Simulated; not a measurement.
Crystal: LaP.

```
La P
1.0
     0.00000    3.01250    3.01250
     3.01250    0.00000    3.01250
     3.01250    3.01250    0.00000
La P
1 1
Cartesian
  0.0000 0.0000 0.0000
  3.0125 3.0125 3.0125
```

- Program: an electronic-structure code
- Task: relaxation of cell and atoms
- Functional: PBEsol
- Dispersion: D4
- Potentials or basis: built-in PAW
- Cutoff: 420 eV (not typed: the program's choice for these potentials)
- k mesh: 8 × 8 × 8
- Occupations: fermi-dirac, width 0.05 eV
- Spin: no spin polarisation

At the start: volume 27.34 Å³/atom.

Question: How do energy, volume and symmetry change on relaxing?

Answer: It ends after 4 steps and the volume is 26.28 Å³/atom (-3.9 %); space group Fm-3m (No. 225, to 0.05 Å).

Step by step:
```tsv
step	energy change (eV)	largest force (eV/Å)	volume (Å³)
1	0.0000	0.0000	54.68
2	-0.0199	0.0000	52.69
3	-0.0200	0.0000	52.55
4	-0.0199	0.0000	52.55
```

Final structure:
```
La P
1.0
     0.00000    2.97295    2.97295
     2.97295    0.00000    2.97295
     2.97295    2.97295    0.00000
La P
1 1
Direct
  0.00000 0.00000 0.00000
  0.50000 0.50000 0.50000
```

Caveat: the plane-wave basis is chosen anew once the cell has moved, so the energies of steps on either side of that aren't comparable; pairwise dispersion overbinds metals, which lowers pressure and volume; the PAW data sets come from PBE, with cores solved anew for the run's functional, which leaves a small shift of forces and pressure.

Cost: a run of the PBEsol+D4 cell relaxation behind this (2 atoms in its input) needed 9.7 s of wall time on one thread of Intel Xeon at 2.3 GHz, with a peak memory of 0.39 GiB. Launch command: `dft run input.yaml --threads 1 --pin off --max-ram 3584MiB --backend cpu --events-out ev --progress --plain --runs-dir out`. The host was shared, and the program was a development build.
